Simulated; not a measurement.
Property card for MnAu$_{2}$

These are results of an electronic-structure code, DFT PBEsol, scalar-relativistic, plane waves, PAW, not measurements.

Plane waves to 420 eV, a k mesh through Γ of 18×18×18 on the computed 3-atom cell and Gaussian smearing (0.10 eV); collinear spin from starting moments 4.17 0 0 μB.

The structure is relaxed at this level of theory with its symmetry kept. Whether it is the stable form of this composition wasn't checked.

```yaml
crystal:
  lattice:
    - [-1.67091, 1.67091, 4.29805]
    - [1.67091, -1.67091, 4.29805]
    - [1.67091, 1.67091, -4.29805]
  atoms:
    - { symbol: Mn, position: [0.00000, 0.00000, 0.00000] }
    - { symbol: Au, position: [0.33905, 0.33905, 0.00000] }
    - { symbol: Au, position: [0.66095, 0.66095, 0.00000] }
```

```
Space group                                                       : I4/mmm (No. 139)
Volume per atom                                                   : 16.00 Å³
Formation energy from the elements' standard states (uncorrected) : -0.033 eV/atom
Kohn–Sham band gap                                                : none (metal)
Density of states at the Fermi level                              : 0.93 states/eV per cell
Löwdin character within 0.5 eV of the Fermi level                 : Mn 3d 40 %, Au 6s 15 %, Au 5d 12 %, Mn 4s 10 %, unprojected 24 %
Bader charges (e)                                                 : Mn (1 in the cell) 0.93, Au (2 in the cell) -0.46
Total moment                                                      : 3.95 μB per cell
Site moments (μB; atoms counted from 1 over the whole cell)       : Mn (atom 1) 3.79, Au (atom 2) 0.06, Au (atom 3) 0.06
```

Spin-orbit coupling is left out, which matters for the bands of heavy elements. Only parallel moments were tried here.

Only this magnetic start was tried.

Cost: 1 run of about 3.5 core-minutes, on Arm Neoverse V2 (shared hosts).